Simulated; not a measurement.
# A free layer of InClO, part 3 of 3

The task, for InClO: strain the sheet in its plane.

DFT PBE+D3(BJ), scalar-relativistic, plane waves, PAW. The steps go on from the part before.

## 5. Strain along x, y held: +5 %

Contents of input.yaml:

```yaml
crystal:
  lattice:
    - [3.7332765728, 0.0, 0.0]
    - [0.0, 4.1133697963, 0.0]
    - [0.0, 0.0, 37.2855104553]
  atoms:
    - { symbol: Cl, position: [0.0, 0.5, 0.424012343] }
    - { symbol: In, position: [0.5, 0.5, 0.4728031166] }
    - { symbol: O, position: [0.5, 0.0, 0.4900443296] }
    - { symbol: O, position: [0.0, 0.5, 0.5099556704] }
    - { symbol: In, position: [0.0, 0.0, 0.5271968834] }
    - { symbol: Cl, position: [0.5, 0.0, 0.575987657] }
  periodic: [true, true, false]
basis:
  ecutwfc: 420
kpoints:
  mp_grid: { grid: [6, 6, 1] }
  band_path:
    path:
      - [0, 0, 0]
      - [0.5, 0, 0]
      - [0.5, 0.5, 0]
      - [0, 0.5, 0]
      - [0, 0, 0]
      - [0.5, 0.5, 0]
    npoints: 8
hamiltonian:
  xc: pbe
  dispersion: d3bj
scf:
  occupations: { method: gaussian, width: 0.02 }
output:
  forces: true
  stress: true
  eigenvalues: true
  write_density: true
  write_potential: true
  elf: true
  volumetric_format: npy
relax:
  adjacent_minimum: "off"
  f_tol: 0.01
  max_steps: 40
```

The run is started by

```bash
dft run input.yaml --threads 2 --pin off --max-ram 6144MiB --backend cpu --events-out ev --progress --plain --runs-dir out
```

Output:

```text
[... 81 lines left out ...]
SCF 5 converged in 5 iterations: F = -14493.701939 eV  dr2 = 9.01e-9
relax step   5: F+E_penalty+E_count = -14493.70193860 eV  Δ(F+E_penalty+E_count) = -2.423e-5 eV  max|allowed force component| = 8.578e-3 eV/Å  Δτ_max = 0.0027 Å  (5 SCF iters, accepted)
NSCF: frozen V_eff on 41 k-points
WARN: The output density's exchange-correlation potential varies sharply where the density is thin. Do not read a vacuum level from v_tot or v_xc, or from such a field of the output density. On a cell that repeats whose density bears no net charge and no dipole along the vacuum's axis use v_es (v_loc + v_h of the components); under efield.dipole_correction with no amplitude use v_es + v_field, which holds any external_charges[].barrier, or the levels of the report's work_function block, which leave it out; under a non-zero efield.amplitude the vacuum is tilted and has no level; on a cell that repeats and bears such a dipole with no correction it is tilted too, and efield.dipole_correction with no amplitude gives each side of its ramp a level where efield: is served; in a cell that repeats whose density bears a net charge (total_charge, or a fill off its count) it is curved and has none; of a slab under crystal.periodic whose density bears no net charge use v_es, which has a level on each side, short of where the two are joined; of another it falls or rises all the way out and has none; of a slab beside external_charges read slab_vacuum_level instead, which it has where they leave it neutral. The grid or the basis barely resolves most such structure, and the values can differ between equally converged runs; as a rule a tighter scf.convergence.dr2_threshold does not remove it. Where the density itself ripples (under the LDA too) a higher basis.ecutwfc lessens it. The files hold the spikes' plane waves up to the density's cutoff. Files: v_tot_of_output_density and the like, and their columns of v_z.tsv (output.write_potential); v_xc_of_output_density and the like, and their columns of v_comp_z.tsv (output.write_potential_components). Measured: with its Gaussian average of σ = 0.25 Å subtracted twice, the exchange-correlation potential is over 0.1 eV at 61 of the grid points where the equally averaged density (valence and model cores) is under 1e-3 e/Å³, and 0.429 eV at the most among them, at an averaged density of 8.4e-4 e/Å³. The input density's (outcome.potential() and, of a run that writes arrays, v_tot and v_xc) is over 0.1 eV, so measured, at 51 points of its own thin density, 0.430 eV at the most. See output.write_potential in the manual, Limitations
SCF converged after 5 iterations
Free energy (F): -14493.701939 eV
Harris-Foulkes:  -14493.701939 eV  (|F-HF|=1.79e-9)
Internal energy: -14493.701939 eV  (E = F + TS)
E sigma→0 (E₀):  -14493.701939 eV
Fermi energy:    -6.570741 eV
--- Per-component energies (eV) ---
  E_band       = -812.655132
  E_kinetic    = 1157.528643
  E_local      = -121802.884409  (includes V_loc(G=0)·N_el)
  E_nonlocal   = 894.530640
  E_hartree    = 60125.487237
  E_xc         = -787.178442
  E_vxc        = -624.771424  (∫ρ·V_xc dr)
  E_paw        = -9955.194632  (= ΣΔE_a)
  E_vpaw       = -688.023958  (= ΣTr[D̂ρ^β])
  E_aug_tail   = 0.005054  (compensation charges beyond the density's cutoff)
  E_ewald      = 55874.918966
  E_disp       = -0.914997  (pairwise vdW)
  E_smearing   = -0.000000  (= −TS)
  E_closure    = 0.000000  (closes the sum)
  Σ components = -14493.701939   (vs F -14493.701939, Δ=0.00e0)
--- Forces (eV/Å), atoms counted from 1 ---
  atom   1  Cl     0.00000000     0.00000000     0.00160926
  atom   2  In     0.00000000     0.00000000    -0.00857815
  atom   3  O      0.00000000     0.00000000     0.00274917
  atom   4  O      0.00000000     0.00000000    -0.00274917
  atom   5  In     0.00000000     0.00000000     0.00857815
  atom   6  Cl     0.00000000     0.00000000    -0.00160926
  max |Σ_I F_I| component: 2.17e-19 eV/Å
--- 2D stress c σ (N/m, compression-positive) ---
       -4.297643       0.000000       0.000000
        0.000000      -1.509320       0.000000
        0.000000       0.000000       0.000000
  P = ½ c Tr σ = -2.9035 N/m
--- Band table (eV; the first three rows and the last of 16) ---
  k-point 0: bands = ["-24.8621", "-24.1933", "-21.3407", "-21.2425", "-20.3644", "-20.3390", "-20.2862", "-20.1842", "-20.1486", "-20.1020", "-20.0789", "-19.9610", "-19.7922", "-18.8361", "-11.6660", "-11.2538", "-10.3786", "-10.2075", "-9.1348", "-8.8693", "-8.5657", "-8.4159", "-8.3918", "-8.3211", "-8.3119", "-8.0361", "-5.3784", "-3.4789", "-1.4998 (-1.4998°)", "-1.1853 (-1.1853°)", "-0.2234", "-0.1866"]
[... 3 lines left out ...]
  ° read free of the cell's end (the report's vacuum.weakly_bound_levels)
--- Relaxed structure (5 steps of the walk, 5 accepted, 0 SCFs on fresh bases) ---
  F+E_penalty+E_count = -14493.70193860 eV   max|allowed force component| = 8.578e-3 eV/Å
  cell:  # Å, volume = 572.5692 Å³
    - [3.7332765728, 0.0, 0.0]
    - [0.0, 4.1133697963, 0.0]
    - [0.0, 0.0, 37.2855104553]
  atoms:
    - { symbol: Cl, position: [-1.0772117437191922e-87, 0.5, 0.4258072433460376] }
    - { symbol: In, position: [0.5, 0.5, 0.47336966897576993] }
    - { symbol: O, position: [0.5, 0.0, 0.490621268744363] }
    - { symbol: O, position: [-1.0772117437191922e-87, 0.5, 0.509378731255637] }
    - { symbol: In, position: [2.1544234874383844e-87, 0.0, 0.5266303310242303] }
    - { symbol: Cl, position: [0.5, 0.0, 0.5741927566539625] }
```

Wall time 2.6 min (2 threads of an Arm CPU, shared host); peak memory 0.9 GiB.

Over 5 steps the energy fell by 0.028 eV, and no atom moved more than 0.07 Å.

Read from this run: gap 2.38 eV; ionisation potential 7.76 eV; electron affinity 5.38 eV.

From bands.tsv, the levels nearest the gap at the path's corners, in eV from the valence-band top:

```tsv
point	band 23	band 24	band 25	band 26	band 27	band 28	band 29	band 30
Γ	-0.63	-0.56	-0.55	-0.27	2.38	4.28	6.26	6.58
X	-0.47	-0.47	-0.38	-0.38	4.42	4.42	8.23	8.23
S	-0.54	-0.54	0.00	0.00	5.24	5.24	6.74	6.74
Y	-0.56	-0.56	-0.56	-0.56	4.74	4.74	6.81	6.81
Γ	-0.63	-0.56	-0.55	-0.27	2.38	4.28	6.26	6.58
S	-0.54	-0.54	0.00	0.00	5.24	5.24	6.74	6.74
```

Highest filled and lowest empty level along the path:

```
distance (1/Å)  highest filled (eV)  lowest empty (eV)
          0.00                -0.27               2.38
          0.42                -0.44               3.57
          0.84                -0.38               4.42
          1.22                -0.35               4.75
          1.61                 0.00               5.24
          2.03                -0.27               5.32
          2.45                -0.56               4.74
          2.83                -0.31               3.53
          3.21                -0.27               2.38
          3.78                -0.23               4.25
          4.35                 0.00               5.24
```

Density in a lattice plane of the grid's cell (edges 3.73 and 37.29 Å, at 0.000 of the third edge), which holds O and In and Cl.

Ten even steps from ' ' (0.00 e/Å³) to '@' (4.97 e/Å³):
```
            
            
            
            
            
            
            
      ..    
..  ......  
..  ::@@::  
            
            
            
            
            
            
            
            
            
            
```
Columns run along the first of these edges and rows up along the second, over one cell in 6 and 20 even steps from the bottom left corner. Atoms in the plane (fractional): O at (0.50, 0.49), In at (0.00, 0.53), Cl at (0.50, 0.57).

ELF in the same plane.

Ten even steps from ' ' (0.00) to '@' (0.87):
```
            
            
            
            
            
            
            
  --@@@@@@--
::..##%%##..
::..@@##@@..
      ..    
            
            
            
            
            
            
            
            
            
```
Columns run along the first of these edges and rows up along the second, over one cell in 6 and 20 even steps from the bottom left corner. Atoms in the plane (fractional): O at (0.50, 0.49), In at (0.00, 0.53), Cl at (0.50, 0.57).

Both are smooth fields of the valence electrons: close to the nuclei they are not physical.

Outside the cores ELF peaks at 0.91 beside Cl, off the lines to its neighbours, 0.8 Å from Cl; 0.84 in the shell around O, 0.6 Å from O.

## 6. The same system, input altered

Contents of input.yaml:

```yaml
crystal:
  lattice:
    - [2.6132936, 0.0, 0.0]
    - [0.0, 2.87935886, 0.0]
    - [0.0, 0.0, 26.09985732]
  atoms:
    - { symbol: Cl, position: [0.0, 0.5, 0.4258072433] }
    - { symbol: In, position: [0.5, 0.5, 0.473369669] }
    - { symbol: O, position: [0.5, 0.0, 0.4906212687] }
    - { symbol: O, position: [0.0, 0.5, 0.5093787313] }
    - { symbol: In, position: [0.0, 0.0, 0.526630331] }
    - { symbol: Cl, position: [0.5, 0.0, 0.5741927567] }
  periodic: [true, true, false]
basis:
  ecutwfc: 420
kpoints:
  mp_grid: { grid: [6, 6, 1] }
hamiltonian:
  xc: pbe
  dispersion: d3bj
scf:
  occupations: { method: gaussian, width: 0.02 }
  max_iter: 50
output:
  forces: true
  eigenvalues: true
  stress: true
```

The run is started by

```bash
dft run input.yaml --threads 2 --pin off --max-ram 6144MiB --backend cpu --events-out ev --progress --plain --runs-dir out
```

Output, cut to the lines that bear on the results:

```text
Warning: crystal.periodic: the lattice vector that does not repeat stood 0.000° off the slab's normal, 26.100 Å along it as the deck builds it. The run solves the slab on a vector along the normal, 31.546 Å long, with every atom where it was (on the deck's vector they left 22.23 Å outside [...]
Warning: RAYON_NUM_THREADS=2 ignored (pool sized by the plan → 2); use --threads N
[...]
[... 3 set-up lines as earlier in the session ...]
[...]
  atom   3  O      0.00000000     0.00000000    -8.57694330
  atom   4  O      0.00000000     0.00000000     8.57694330
  atom   5  In     0.00000000     0.00000000    27.19546894
  atom   6  Cl     0.00000000     0.00000000    41.16827313
[...]
--- 2D stress c σ (N/m, compression-positive) ---
      537.524761       0.000000       0.000000
        0.000000     521.326896       0.000000
        0.000000       0.000000       0.000000
  P = ½ c Tr σ = 529.4258 N/m
--- Band table (eV; the first three rows and the last of 16) ---
[...]
  ° read free of the cell's end (the report's vacuum.weakly_bound_levels)
  °? not known for the slab's own: over its row's bound_up_to_ev there, or no deeper under its free states than its continued_xc_part_ev in size
```

Run time: 15 s. Hardware: 2 threads, shared host; peak memory 0.5 GiB.

## 7. Checking the result

The run converged and reported no error, with warnings (slab cell height set). It gives a largest force of 41.2 eV/Å, far from the sound run.

All distances are much too short, so cores begin to overlap. The shortest distance in the input is 1.51 Å, between atoms 2 (In) and 3 (O).

The cure: use the intended lattice or bond lengths.

| run | ending | energy change | gap (eV) | force (eV/Å) | cycles | time |
| --- | --- | --- | --- | --- | --- | --- |
| step 5 | converged | 0 | 2.38 | 0.01 | - | 2.6 min |
| altered | converged | +14.24 eV/atom | 2.59 | 41.17 | 8 | 15 s |

Changing the structure moves the energy by +14.24 eV/atom, and the gap on the mesh goes from 2.38 to 2.59 eV and the largest force goes from 0.01 to 41.17 eV/Å.

## 8. Response to strain along x, y held

Atoms relax at each strain within the cell's symmetry. Stress is per unit length and positive in compression.

| strain (%) | energy (meV/cell) | σxx (N/m) | σyy (N/m) | gap | thickness (Å) |
| --- | --- | --- | --- | --- | --- |
| -2 | 17.8 | 1.98 | 0.59 | 2.75 eV | 5.723 |
| 0 | 0.0 | -0.02 | 0.01 | 2.65 eV | 5.666 |
| +2 | 17.3 | -1.84 | -0.59 | 2.55 eV | 5.612 |
| +5 | 102.2 | -4.30 | -1.51 | 2.38 eV | 5.533 |

## 9. Summary of results

What follows sums up all 3 parts.

```
   quantity          value
C11 and C12  96 and 30 N/m
```

In words: The slopes at ±2 % give C11 = 96 N/m and C12 = 30 N/m. The gap goes from 2.75 eV at -2 % over 2.65 eV at rest to 2.38 eV at +5 %.
